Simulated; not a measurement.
This log comes from an electronic-structure code, run on ZrO2 (Fm-3m) from a database structure. The geometry is the r2SCAN minimum.

The cell:
```xyz
3
Lattice="0.0000 2.5447 2.5447 2.5447 0.0000 2.5447 2.5447 2.5447 0.0000" Properties=species:S:1:pos:R:3 pbc="T T T"
Zr    0.0000    0.0000    0.0000
O     1.2724    1.2724    1.2724
O     3.8171    3.8171    3.8171
```

The output, standing remarks left out:
```
Pseudopotential: Zr, paw, valence charge 12, recommended cutoff 420 eV (normal)
Pseudopotential: O, paw, valence charge 6, recommended cutoff 420 eV (normal)
Functional definition: PBE
Crystal: 3 atoms, lattice volume = 32.957 Å³
Basis set: ecut = 420 eV, 645 PW (Γ)
Bands: 16, of which v1, the nominal top of the filled ones, is band 12 counted from 1 (11 counted from 0)
Symmetry: 48 space group operations
Space group: Fm-3m (ITA 225)
k-points: 16 of 216
Free energy (F): -5323.814322 eV
Fermi energy:    12.157847 eV
--- Band table (eV; the first three rows and the last of 16) ---
  k-point 0: bands = […, 6.9250, 6.9250, 6.9250, 11.6249, 11.6249, 11.6249, 15.5187, 15.5187, 18.7411, 21.5255]
  k-point 1: bands = […, 7.1830, 7.1830, 7.6362, 11.0248, 11.1807, 11.1807, 15.9611, 15.9611, 19.3450, 20.8695]
  k-point 2: bands = […, 7.7027, 7.7027, 9.0024, 10.0868, 10.6352, 10.6352, 16.2794, 16.2794, 18.4700, 20.6924]
  k-point 15: bands = […, 6.8182, 8.1775, 9.3851, 10.2004, 10.7432, 12.0098, 16.3808, 16.8476, 18.1796, 18.8383]
--- G₀W₀: contour deformation, 7 samples at zero and on the imaginary axis and 2 off it, 216 q-points, 448 empty bands' worth ---
    ik  band        ε_KS         Σx   Σc(E_QP)       V_xc       Z   E_QP_lin       E_QP  E_QP is
     0    11     11.6249   -26.1003     4.1726   -21.0435  0.7526    10.7306    10.7406  root
     0    12     11.6249   -26.1003     4.1726   -21.0435  0.7526    10.7306    10.7406  root
     0    13     15.5187   -10.4398    -5.7066   -16.8849  0.7993    16.2632    16.2572  root
     0    14     15.5187   -10.4398    -5.7066   -16.8849  0.7993    16.2632    16.2572  root
     1    11     11.1807   -25.2149     4.0051   -20.3246  0.7530    10.2849    10.2955  root
     1    12     11.1807   -25.2149     4.0051   -20.3246  0.7530    10.2849    10.2955  root
     1    13     15.9611   -11.4646    -5.5894   -17.8007  0.7903    16.7144    16.7079  root
     1    14     15.9611   -11.4646    -5.5894   -17.8007  0.7903    16.7144    16.7079  root
     2    11     10.6352   -25.2158     4.1993   -20.0945  0.7480     9.7002     9.7132  root
     2    12     10.6352   -25.2158     4.1993   -20.0945  0.7480     9.7002     9.7132  root
     2    13     16.2794   -11.5502    -5.7574   -18.0892  0.7863    17.0687    17.0611  root
     2    14     16.2794   -11.5502    -5.7574   -18.0892  0.7863    17.0687    17.0611  root
     3    11     10.5171   -25.8976     4.4704   -20.4772  0.7438     9.5527     9.5673  root
     3    12     10.5171   -25.8976     4.4704   -20.4772  0.7438     9.5527     9.5673  root
     3    13     16.1554   -10.9034    -5.9126   -17.6125  0.7910    16.9599    16.9520  root
     3    14     16.1554   -10.9034    -5.9126   -17.6125  0.7910    16.9599    16.9520  root
     4    11     11.6642   -26.3288     4.1920   -21.2631  0.7522    10.7807    10.7905  root
     4    12     11.6642   -26.3288     4.1920   -21.2631  0.7522    10.7807    10.7905  root
     4    13     15.8147   -10.4749    -5.8785   -17.1230  0.7951    16.5914    16.5844  root
     4    14     16.1764   -11.8726    -5.5295   -18.1454  0.7865    16.9263    16.9197  root
     6    11     10.5518   -25.8080     4.4028   -20.4758  0.7444     9.6088     9.6225  root
     6    12     10.8865   -25.8297     4.2653   -20.6657  0.7478     9.9759     9.9878  root
     6    13     16.3055   -11.6299    -5.5552   -17.9252  0.7873    17.0521    17.0456  root
     6    14     16.3678   -10.9586    -6.0309   -17.8028  0.7870    17.1897    17.1811  root
     7    11     10.0552   -25.2284     4.4363   -19.8429  0.7410     9.0898     9.1061  root
     7    12     11.3475   -26.2951     4.2362   -21.1818  0.7503    10.4600    10.4704  root
     7    13     16.0242   -10.8890    -5.6912   -17.3285  0.7943    16.7791    16.7726  root
     7    14     16.6763   -11.9561    -5.8297   -18.5841  0.7788    17.4832    17.4746  root
     8    11     10.2426   -24.1979     4.0200   -19.2586  0.7482     9.3096     9.3234  root
     8    12     11.6919   -26.4758     4.1979   -21.4126  0.7521    10.8171    10.8266  root
     8    13     15.9822   -10.9052    -5.7920   -17.4643  0.7922    16.7564    16.7493  root
     8    14     16.5515   -12.4253    -5.5856   -18.7815  0.7789    17.3297    17.3221  root
     9    11     11.3177   -26.2026     4.1981   -21.1389  0.7502    10.4420    10.4521  root
     9    12     11.3177   -26.2026     4.1981   -21.1389  0.7502    10.4420    10.4521  root
     9    13     16.2484   -11.7231    -5.3843   -17.8033  0.7869    16.9498    16.9442  root
     9    14     16.4943   -10.6480    -6.2814   -17.7669  0.7837    17.3417    17.3318  root
  […]
```

The points are ik 0 = (0, 0, 0) (Γ), ik 1 = (0, 0, 1/6), ik 2 = (0, 0, 1/3), ik 3 = (0, 0, -1/2), ik 4 = (0, 1/6, 1/6), ik 6 = (0, 1/6, -1/2), ik 7 = (0, 1/6, -1/3), ik 8 = (0, 1/6, -1/6), ik 9 = (0, 1/3, 1/3), ik 10 = (0, 1/3, -1/2), ik 11 = (0, 1/3, -1/3), ik 12 = (0, -1/2, -1/2); band 12 is the last filled one.

Question: Which of these blocks stood in the input: relax, gw, phonons, dielectric, magnetization (spin_orbit)?

Answer: gw. The quasiparticle table needs the gw block.

Question: Which k mesh was typed?

Answer: 6×6×6, Γ-centred.

Question: How were the bands filled?

Answer: Fixed occupations.

Wall time 96 s on 1 × NVIDIA H100 80GB HBM3 with 2 threads of AMD EPYC 7R13 Processor (Zen 3), on a shared host; peak host memory 1.8 GiB.

The values are computed, spin-unpolarised, and not measurements.
